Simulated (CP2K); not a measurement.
# Cu3Au (Auricupride) (Pm-3m) in CP2K: further runs

One crystal, Cu3Au (Auricupride), is run at these levels: revPBE, PBE, RPBE; tasks: band structure.

All numbers are computed with CP2K 2026.2; they aren't measurements. Logs are shortened: lines on timing, memory, paths and dates and some standing lists are left out, and cuts for length are marked.

### 1 The structure

Symmetry: Pm-3m, No. 221, cubic system. Conventional cell: a = 3.740 Å, b = 3.740 Å, c = 3.740 Å, α = 90.00°, β = 90.00°, γ = 90.00°. Au (site symmetry m-3m) is surrounded by 12 Cu at 2.64 Å. Cu (site symmetry 4/mmm) is surrounded by 4 Au at 2.64 Å and 8 Cu at 2.64 Å.

### 2 Band structure, revPBE

Input file cu3au_bands.inp:

```
&GLOBAL
  PROJECT cu3au_bands
  RUN_TYPE ENERGY_FORCE
  PRINT_LEVEL LOW
&END GLOBAL
&FORCE_EVAL
  METHOD QS
  STRESS_TENSOR ANALYTICAL
  &DFT
    BASIS_SET_FILE_NAME BASIS_MOLOPT_UZH
    POTENTIAL_FILE_NAME POTENTIAL_UZH
    &MGRID
      CUTOFF 500
      REL_CUTOFF 60
      NGRIDS 5
    &END MGRID
    &QS
      METHOD GPW
      EPS_DEFAULT 1.0E-10
    &END QS
    &KPOINTS
      SCHEME MONKHORST-PACK 7 7 7
      GAMMA_CENTERED T
      SYMMETRY T
      SYMMETRY_BACKEND SPGLIB
    &END KPOINTS
    &SCF
      SCF_GUESS ATOMIC
      EPS_SCF 1.0E-6
      MAX_SCF 100
      ADDED_MOS 26
      CHOLESKY OFF
      EPS_EIGVAL 1.0E-7
      &DIAGONALIZATION ON
        ALGORITHM STANDARD
      &END DIAGONALIZATION
      &MIXING ON
        METHOD BROYDEN_MIXING
        ALPHA 0.4
        BETA 1.5
        NBUFFER 8
      &END MIXING
      &SMEAR ON
        METHOD FERMI_DIRAC
        ELECTRONIC_TEMPERATURE 580.23
      &END SMEAR
    &END SCF
    &XC
      &XC_FUNCTIONAL
        &GGA_X_PBE_R
        &END GGA_X_PBE_R
        &GGA_C_PBE
        &END GGA_C_PBE
      &END XC_FUNCTIONAL
    &END XC
    &PRINT
      &KPOINTS ON
      &END KPOINTS
      &MULLIKEN ON
      &END MULLIKEN
      &MO ON
        ENERGIES T
        OCCUPATION_NUMBERS T
        &EACH
          QS_SCF 0
        &END EACH
        ADD_LAST NUMERIC
      &END MO
      &BAND_STRUCTURE
        FILE_NAME bands.bs
        ADDED_MOS 6
        &KPOINT_SET
          UNITS B_VECTOR
          NPOINTS 8
          SPECIAL_POINT GAMMA 0.00000000 0.00000000 0.00000000
          SPECIAL_POINT X 0.00000000 0.50000000 0.00000000
          SPECIAL_POINT M 0.50000000 0.50000000 0.00000000
          SPECIAL_POINT GAMMA 0.00000000 0.00000000 0.00000000
          SPECIAL_POINT R 0.50000000 0.50000000 0.50000000
          SPECIAL_POINT X 0.00000000 0.50000000 0.00000000
        &END KPOINT_SET
        &KPOINT_SET
          UNITS B_VECTOR
          NPOINTS 8
          SPECIAL_POINT M 0.50000000 0.50000000 0.00000000
          SPECIAL_POINT R 0.50000000 0.50000000 0.50000000
        &END KPOINT_SET
      &END BAND_STRUCTURE
    &END PRINT
  &END DFT
  &SUBSYS
    &CELL
      A 3.7400000000 0.0000000000 0.0000000000
      B 0.0000000000 3.7400000000 0.0000000000
      C 0.0000000000 0.0000000000 3.7400000000
      PERIODIC XYZ
    &END CELL
    &COORD
      SCALED
      Au  0.0000000000 0.0000000000 0.0000000000
      Cu  0.5000000000 0.5000000000 0.0000000000
      Cu  0.5000000000 0.0000000000 0.5000000000
      Cu  0.0000000000 0.5000000000 0.5000000000
    &END COORD
    &KIND Au
      BASIS_SET TZVP-MOLOPT-PBE-GTH-q11
      POTENTIAL GTH-PBE-q11
    &END KIND
    &KIND Cu
      BASIS_SET TZVP-MOLOPT-PBE-GTH-q11
      POTENTIAL GTH-PBE-q11
    &END KIND
    &PRINT
      &ATOMIC_COORDINATES ON
      &END ATOMIC_COORDINATES
      &CELL ON
      &END CELL
    &END PRINT
  &END SUBSYS
  &PRINT
    &FORCES ON
    &END FORCES
    &STRESS_TENSOR ON
    &END STRESS_TENSOR
  &END PRINT
&END FORCE_EVAL
```

Potentials or basis: POTENTIAL_UZH Au GTH-PBE-q11, Cu GTH-PBE-q11; TZVP-MOLOPT-PBE-GTH basis.

Launch:

```bash
OMP_NUM_THREADS=1 cp2k.psmp -i cu3au_bands.inp -o cu3au_bands.out
```

cu3au_bands.out:

```text

 CP2K| version string:                                       CP2K version 2026.2
 CP2K| Input file name                                           cu3au_bands.inp

 GLOBAL| Force Environment number                                              1
 GLOBAL| Basis set file name                                    BASIS_MOLOPT_UZH
 GLOBAL| Potential file name                                       POTENTIAL_UZH
 GLOBAL| MM Potential file name                                     MM_POTENTIAL
 GLOBAL| Coordinate file name                                      __STD_INPUT__
 GLOBAL| Method name                                                        CP2K
 GLOBAL| Project name                                                cu3au_bands
 GLOBAL| Run type                                                   ENERGY_FORCE
 GLOBAL| FFT library                                                       FFTW3
 GLOBAL| Diagonalization library                                       ScaLAPACK
 GLOBAL| Cholesky decomposition library                                ScaLAPACK
 GLOBAL| DGEMM library                                                      BLAS
 GLOBAL| Direct generalized diagonalization requested                          F
 GLOBAL| Matrix multiplication library                                 ScaLAPACK
 GLOBAL| Global print level                                                  LOW
 GLOBAL| Total number of message passing processes                             1
 GLOBAL| Number of threads for this process                                    1
 GLOBAL| CPU model name                                                  UNKNOWN

 CELL| Volume [angstrom^3]:                                            52.313624
 CELL| Vector a [angstrom]:       3.740     0.000     0.000   |a| =     3.740000
 CELL| Vector b [angstrom]:       0.000     3.740     0.000   |b| =     3.740000
 CELL| Vector c [angstrom]:       0.000     0.000     3.740   |c| =     3.740000
 CELL| Angle (b,c), alpha [degree]:                                    90.000000
 CELL| Angle (a,c), beta  [degree]:                                    90.000000
 CELL| Angle (a,b), gamma [degree]:                                    90.000000
 CELL| Numerically orthorhombic:                                             YES
 CELL| Periodicity                                                           XYZ

 CELL_REF| Volume [angstrom^3]:                                        52.313624
 CELL_REF| Vector a [angstrom     3.740     0.000     0.000   |a| =     3.740000
 CELL_REF| Vector b [angstrom     0.000     3.740     0.000   |b| =     3.740000
 CELL_REF| Vector c [angstrom     0.000     0.000     3.740   |c| =     3.740000
 CELL_REF| Angle (b,c), alpha [degree]:                                90.000000
 CELL_REF| Angle (a,c), beta  [degree]:                                90.000000
 CELL_REF| Angle (a,b), gamma [degree]:                                90.000000
 CELL_REF| Numerically orthorhombic:                                         YES
 CELL_REF| Periodicity                                                       XYZ

[... 9 lines left out ...]

  Total number of            - Atomic kinds:                                   2
                             - Atoms:                                          4
                             - Shell sets:                                     4
                             - Shells:                                        40
                             - Primitive Cartesian functions:                 24
                             - Cartesian basis functions:                    160
                             - Spherical basis functions:                    136

  Maximum angular momentum of- Orbital basis functions:                        3
                             - Local part of the GTH pseudopotential:          0
                             - Non-local part of the GTH pseudopotential:      4

 MODULE QUICKSTEP: ATOMIC COORDINATES IN ANGSTROM

   Atom Kind Element         X             Y             Z       Z(eff)     Mass
      1    1 Au   79      0.000000      0.000000      0.000000  11.0000 196.9666
      2    2 Cu   29      1.870000      1.870000      0.000000  11.0000  63.5460
      3    2 Cu   29      1.870000      0.000000      1.870000  11.0000  63.5460
      4    2 Cu   29      0.000000      1.870000      1.870000  11.0000  63.5460

 SCF PARAMETERS         Density guess:                                    ATOMIC
                        --------------------------------------------------------
                        max_scf:                                             100
[... 7 lines left out ...]
                        --------------------------------------------------------
                        level_shift [a.u.]:                             0.000000
                        added MOs                                        26    0
                        --------------------------------------------------------
[... 27 lines left out ...]
 BRILLOUIN|     5           0.06997       -0.42857       -0.28571       -0.28571
 BRILLOUIN|     6           0.13994       -0.42857       -0.28571       -0.14286
[... 12 lines left out ...]
 BRILLOUIN|    19           0.01749       -0.14286        0.00000        0.00000
 BRILLOUIN|    20           0.00292        0.00000        0.00000        0.00000
 *******************************************************************************

 Extrapolation method: initial_guess

 Number of electrons:                                                         44
 Number of occupied orbitals:                                                 22
 Number of molecular orbitals:                                                48

 Number of orbital functions:                                                136
 Number of independent orbital functions:                                    136

 SCF WAVEFUNCTION OPTIMIZATION

  Step     Update method      Time    Convergence         Total energy    Change
  ------------------------------------------------------------------------------
     1 NoMix/Diag. 0.40E+00   11.0     1.28053345      -176.6292418759 -1.77E+02
     2 Broy./Diag. 0.40E+00    9.1     0.14552502      -175.6232065362  1.01E+00
     3 Broy./Diag. 0.40E+00    9.1     0.05217482      -176.8156961505 -1.19E+00
     4 Broy./Diag. 0.40E+00    9.1     0.02286704      -176.7616953233  5.40E-02
     5 Broy./Diag. 0.40E+00    9.1     0.00759677      -176.3178761745  4.44E-01
     6 Broy./Diag. 0.40E+00    9.1     0.01671380      -176.5410815919 -2.23E-01
     7 Broy./Diag. 0.40E+00    9.1     0.00225292      -176.5984382272 -5.74E-02
     8 Broy./Diag. 0.40E+00    9.2     0.00352899      -176.6079997614 -9.56E-03
     9 Broy./Diag. 0.40E+00    9.2     0.00025180      -176.5950672754  1.29E-02
    10 Broy./Diag. 0.40E+00    9.1     0.00045107      -176.5942393963  8.28E-04
    11 Broy./Diag. 0.40E+00    9.1     0.00012567      -176.5944392697 -2.00E-04
    12 Broy./Diag. 0.40E+00    9.1     0.00005305      -176.5946375883 -1.98E-04
    13 Broy./Diag. 0.40E+00    9.2     0.00000250      -176.5945700546  6.75E-05
    14 Broy./Diag. 0.40E+00    9.1     0.00000118      -176.5945722625 -2.21E-06
    15 Broy./Diag. 0.40E+00    9.2     0.00000115      -176.5945726273 -3.65E-07
    16 Broy./Diag. 0.40E+00    9.2     0.00000025      -176.5945726939 -6.66E-08

  *** SCF run converged in    16 steps ***

  Electronic density on regular grids:        -43.9999999966        0.0000000034
  Core density on regular grids:               43.9999999942       -0.0000000058
  Total charge density on r-space grids:       -0.0000000023
  Total charge density g-space grids:          -0.0000000023

  Overlap energy of the core charge distribution:               0.00000008787919
  Self energy of the core charge distribution:               -251.79395514603877
  Core Hamiltonian energy:                                     84.97308698805671
  Hartree energy:                                              18.76599958560184
  Exchange-correlation energy:                                -28.53923316080667
  Electronic entropic energy:                                  -0.00047104859629
  Fermi energy:                                                 0.29284689491250

  Total energy:                                              -176.59457269392638
  Total energy (extrapolated to T->0):                       -176.59433716962823

 MO| EIGENVALUES AND OCCUPATION NUMBERS FOR K POINT 1
 MO|
 MO|  Index      Eigenvalue [a.u.]        Eigenvalue [eV]             Occupation
 MO|      1               0.052444               1.427083               2.000000
 MO|      2               0.055125               1.500015               2.000000
 MO|      3               0.055125               1.500015               2.000000
 MO|      4               0.097569               2.654991               2.000000
 MO|      5               0.123533               3.361517               2.000000
 MO|      6               0.123533               3.361517               2.000000
[... 742 lines left out ...]
 MO|     47               1.500478              40.830090               0.000000
 MO|     48               1.519748              41.354435               0.000000
 MO| Sum:                                                              43.999964
 MO| E(Fermi):            0.292847 a.u.          7.968769 eV

 [... the levels of further k-points ...]

 !-----------------------------------------------------------------------------!
                     Mulliken Population Analysis

 #  Atom  Element  Kind  Atomic population                           Net charge
       1     Au       1         10.436729                              0.563271
       2     Cu       2         11.187804                             -0.187804
       3     Cu       2         11.187871                             -0.187871
       4     Cu       2         11.187596                             -0.187596
 # Total charge                             44.000000                 -0.000000

 !-----------------------------------------------------------------------------!

 KPOINTS| Band Structure Calculation
 KPOINTS| Number of k-point sets                                               2
 KPOINTS| Number of added MOs/bands                                            6
 KPOINTS| Number of k-points in set    1                                      41
 KPOINTS| In units of b-vector [2pi/Bohr]
 KPOINTS| Special point     1       GAMMA     0.000000     0.000000     0.000000
 KPOINTS| Special point     2           X     0.000000     0.500000     0.000000
 KPOINTS| Special point     3           M     0.500000     0.500000     0.000000
 KPOINTS| Special point     4       GAMMA     0.000000     0.000000     0.000000
 KPOINTS| Special point     5           R     0.500000     0.500000     0.500000
 KPOINTS| Special point     6           X     0.000000     0.500000     0.000000
 KPOINTS| Number of k-points in set    2                                       9
 KPOINTS| In units of b-vector [2pi/Bohr]
 KPOINTS| Special point     1           M     0.500000     0.500000     0.000000
 KPOINTS| Special point     2           R     0.500000     0.500000     0.500000

 ENERGY| Total FORCE_EVAL ( QS ) energy [hartree]           -176.594572522457412

 FORCES| Atomic forces [hartree/bohr]
 FORCES|   Atom     x               y               z               |f|
 FORCES|      1 -1.09278015E-11 -1.06809006E-11 -1.18107928E-11   1.93130348E-11
 FORCES|      2  4.38158310E-09  4.38163808E-09  4.29140265E-09   7.53745046E-09
 FORCES|      3  4.38123308E-09  4.29203715E-09  4.38227337E-09   7.53797759E-09
 FORCES|      4  4.29203718E-09  4.38092590E-09  4.38207232E-09   7.53768218E-09
 FORCES| Sum     1.30439256E-08  1.30439202E-08  1.30439375E-08
 FORCES| Total atomic force                                       2.25927456E-08

 STRESS| Analytical stress tensor [bar]
 STRESS|                        x                   y                   z
 STRESS|      x        1.02788412755E+05   4.68792867681E-03   4.68815079041E-03
 STRESS|      y        4.68792867681E-03   1.02788358216E+05   4.68847431591E-03
 STRESS|      z        4.68815079041E-03   4.68847431591E-03   1.02789335204E+05
 STRESS| 1/3 Trace                                             1.02788702059E+05
 STRESS| Determinant                                           1.08601580682E+15

 STRESS| Eigenvectors and eigenvalues of the analytical stress tensor [bar]
 STRESS|                        1                   2                   3
 STRESS| Eigenvalues   1.02788357798E+05   1.02788413127E+05   1.02789335251E+05
 STRESS|      x          -0.084621134913      0.996400114443      0.005106414075
 STRESS|      y           0.996403600035      0.084596713407      0.004823061047
 STRESS|      z          -0.004373712731     -0.005496182267      0.999975331004
```

Wall time 3.1 min (1 thread of Arm Neoverse V2, shared host); peak memory 0.78 GiB.

What came out:

- Free energy: -4805.3827 eV
- Pressure: 10.3 GPa
- Band gap on the k mesh: none (metal or under the smearing width)
- Mulliken charges: Au +0.56; Cu -0.19 e

Levels at the corners of the path, in eV from the Fermi level:
| point | band 20 | band 21 | band 22 | band 23 | band 24 | band 25 |
| --- | --- | --- | --- | --- | --- | --- |
| Γ | -1.32 | -1.32 | 1.25 | 1.25 | 1.25 | 6.39 |
| X | -1.86 | -1.44 | -1.32 | 5.97 | 5.97 | 6.67 |
| M | -2.08 | -0.44 | -0.44 | -0.32 | 0.39 | 8.80 |
| Γ | -1.32 | -1.32 | 1.25 | 1.25 | 1.25 | 6.39 |
| R | -1.53 | -1.12 | -1.10 | -1.10 | -1.10 | 2.72 |
| X | -1.86 | -1.44 | -1.32 | 5.97 | 5.97 | 6.67 |
| M | -2.08 | -0.44 | -0.44 | -0.32 | 0.39 | 8.80 |
| R | -1.53 | -1.12 | -1.10 | -1.10 | -1.10 | 2.72 |

Caveat: Mulliken charges move with the basis; the potentials were made for another functional, which shifts forces and pressure; spin-orbit coupling is left out, which moves the levels of the heavy elements; the basis of atomic orbitals isn't converged, which shifts pressures, moduli and gaps.

(Continued in part 2 of 2.)
